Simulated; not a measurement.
AgI, space group P4/nmm, an SCF with error handling

With the program, Python API.

Contents of `POSCAR_agi`:
```text
AgI
1.0
   4.58000000    0.00000000    0.00000000
   0.00000000    4.58000000    0.00000000
   0.00000000    0.00000000    6.00000000
Ag I
2 2
Direct
   0.00000000    0.00000000    0.00000000
   0.50000000    0.50000000    0.00000000
   0.50000000    0.00000000    0.30000000
   0.00000000    0.50000000    0.70000000
```

Notebook, run cell by cell (the value of a cell's last expression is shown):

In [1]:
```python
import dft
from ase.io import read
```

In [2]:
```python
XC = "pbesol"
MESH = (4, 4, 3)

atoms = read("POSCAR_agi", format="vasp")
cell = dft.Crystal.from_ase(atoms)
```

In [3]:
```python
job = (
    cell.calculation()
    .functional(XC)
    .kpoints(*MESH)
    .occupations(dft.OccupationsMethod.FIXED)
)
```

In [4]:
```python
token = dft.CancelToken()
```

In [5]:
```python
def watch(event):
    if event["event"] == "scf_iter":
        row = event["data"]
        print(f"iteration {row['iter']:2d}  Harris-Foulkes {row['harris_foulkes_ev']:.5f} eV  residual {row['dr2_ev']:.2e} eV")
        if row["dr2_ev"] < 1e-2:
            token.cancel()


try:
    job.session().plan().execute(on_event=watch, cancel=token)
    print("finished before the stop was seen")
except dft.CancelledError:
    print("stopped by the token")
```
```text
DeckWarning: basis.ecutwfc = 420 eV, auto-derived from the records' recommended cutoffs: set by Ag (normal level)
iteration  1  Harris-Foulkes -29909.75094 eV  residual 2.49e-02 eV
iteration  2  Harris-Foulkes -29909.74437 eV  residual 3.84e-03 eV
stopped by the token
```

What to keep in mind:
- Total energies depend on the potentials; only differences at equal settings carry meaning. A total without «per atom» is that of the cell as typed.
- The structure is a deposited one; some such entries were measured under pressure or heat, so a shift against it needn't be the functional's error alone.
- Warnings are shown shortened and without file and line.
- Run time: 2.2 s on 1 thread of Arm Neoverse V1 (shared host), peak memory 0.46 GiB.

(Lines on the test bed's own set-up are left out of the output.)
